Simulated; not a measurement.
Write the native input for the program that does the following.

- Task: single point
- Functional: PBE
- Potentials or basis: built-in PAW
- Cutoff: 420 eV (not typed: the program's choice for these potentials)
- k mesh: 10 × 10 × 10
- Occupations: fermi-dirac, width 0.05 eV
- Spin: no spin polarisation

Crystal: TiGa3.

```
Ga Ti
1.0
    -1.89750    1.89750    4.37400
     1.89750   -1.89750    4.37400
     1.89750    1.89750   -4.37400
Ga Ti
3 1
Direct
  0.25000 0.75000 0.50000
  0.75000 0.25000 0.50000
  0.50000 0.50000 0.00000
  0.00000 0.00000 0.00000
```

The input as run:

input.yaml

```yaml
crystal:
  lattice:
    - [-1.8975, 1.8975, 4.374]
    - [1.8975, -1.8975, 4.374]
    - [1.8975, 1.8975, -4.374]
  atoms:
    - { symbol: Ga, position: [0.25, 0.75, 0.5] }
    - { symbol: Ga, position: [0.75, 0.25, 0.5] }
    - { symbol: Ga, position: [0.5, 0.5, 0.0] }
    - { symbol: Ti, position: [0.0, 0.0, 0.0] }
hamiltonian:
  xc: pbe
  pseudopotentials: { kind: paw }
kpoints:
  mp_grid: { grid: [10, 10, 10] }
scf:
  occupations: { method: fermi_dirac, width: 0.05 }
output:
  forces: true
  stress: true
  eigenvalues: true
```

Potentials or basis: built-in PAW.

The run is started by

```bash
$ dft run input.yaml --threads 2 --pin off --max-ram 5120MiB --backend cpu --events-out ev --progress --plain --runs-dir out
```

It gave:

| Property | Result |
| --- | --- |
| Pressure | 1.2 GPa |
| Band gap on the k mesh | none (metal or under the smearing width) |

Run time: 5.9 s on 2 threads of Intel(R) Xeon(R) Platinum 8259CL CPU @ 2.50GHz (Skylake/Cascade Lake), with other jobs on the host, peak memory 0.52 GiB.
